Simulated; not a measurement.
## Density of states of Ac₂O₃

```cif
data_structure
_symmetry_space_group_name_H-M 'P 1'
_symmetry_Int_Tables_number 1
_cell_length_a 4.0800
_cell_length_b 4.0800
_cell_length_c 6.3000
_cell_angle_alpha 90.000
_cell_angle_beta 90.000
_cell_angle_gamma 120.000
_cell_volume 90.82
loop_
_atom_site_label
_atom_site_type_symbol
_atom_site_fract_x
_atom_site_fract_y
_atom_site_fract_z
_atom_site_occupancy
Ac1 Ac 0.33333 0.66667 0.23500 1
Ac2 Ac 0.66667 0.33333 0.76500 1
O1 O 0.00000 0.00000 0.00000 1
O2 O 0.33333 0.66667 0.63000 1
O3 O 0.66667 0.33333 0.37000 1
```

The runs use the primitive cell with vectors (4.080, 0.000, 0.000), (-2.040, 3.533, 0.000), (0.000, 0.000, 6.300) Å, to which the k mesh refers.

The conventional cell has a = 4.080 Å, b = 4.080 Å, c = 6.300 Å, α = 90.00°, β = 90.00°, γ = 120.00°. Ac (atom 1) has 7 O at 2.49 to 2.78 Å as nearest neighbours. O (atom 3) has 6 Ac at 2.78 Å as nearest neighbours. O (atom 4) is surrounded by 4 Ac at 2.49 to 2.50 Å.

The geometry is COD entry 2310018, unchecked; take it as a test cell. It is an old determination, and later ones may differ.

No spin–orbit coupling, which matters for the heavy atoms here.

Computed with an electronic-structure code, DFT, PBE, all-electron LAPW, scalar-relativistic.

The runs use a Γ-centred 6×6×4 k mesh, Fermi–Dirac smearing of 0.03 eV, basis error target 1 meV/atom, no spin polarisation.

States per eV and cell, averaged over 0.4 eV, from -3.3 to 5.7 eV, with energies (bin centres) from the valence-band top; empty bins are left out. The partial columns, the largest 5 alone, are projections on Löwdin-orthogonalised atomic shells (those that the program's projection atoms carry: the occupied ones and, for some elements, an empty d or f shell; other empty shells have no column), summed over atoms of an element. Weights on diffuse s and p shells depend on that basis and aren't pure angular character.

| E (eV) | total | O 2p | Ac 6d | Ac 5f | Ac 6p | Ac 7s |
| --- | --- | --- | --- | --- | --- | --- |
| -3.2 | 0.05 | 0.03 | 0.01 | 0.00 | 0.00 | 0.00 |
| -2.8 | 1.49 | 0.96 | 0.32 | 0.05 | 0.02 | 0.11 |
| -2.4 | 4.91 | 3.36 | 1.07 | 0.16 | 0.07 | 0.17 |
| -2.0 | 8.27 | 5.90 | 1.61 | 0.27 | 0.21 | 0.20 |
| -1.6 | 6.64 | 4.97 | 0.99 | 0.28 | 0.21 | 0.14 |
| -1.2 | 6.65 | 5.23 | 0.73 | 0.31 | 0.25 | 0.07 |
| -0.8 | 9.10 | 7.50 | 0.56 | 0.52 | 0.40 | 0.04 |
| -0.4 | 6.93 | 5.96 | 0.24 | 0.39 | 0.28 | 0.02 |
| 0.0 | 0.95 | 0.83 | 0.03 | 0.04 | 0.05 | 0.00 |
| 3.6 | 0.49 | 0.06 | 0.35 | 0.06 | 0.01 | 0.01 |
| 4.0 | 2.39 | 0.28 | 1.59 | 0.39 | 0.03 | 0.06 |
| 4.4 | 2.53 | 0.30 | 1.51 | 0.51 | 0.03 | 0.11 |
| 4.8 | 3.57 | 0.37 | 2.20 | 0.66 | 0.05 | 0.17 |
| 5.2 | 2.87 | 0.34 | 1.63 | 0.55 | 0.05 | 0.17 |
| 5.6 | 3.93 | 0.39 | 1.97 | 0.98 | 0.07 | 0.31 |

(1) Which of the resolved shells contributes most in the top eV of the valence band?

Answers

(1) O 2p, with 84 % of all states there; Ac 5f follows with 6 %.

The run behind this (5 atoms in its input) took 25 s of wall time on 2 threads (processor not recorded). The program was a development build.
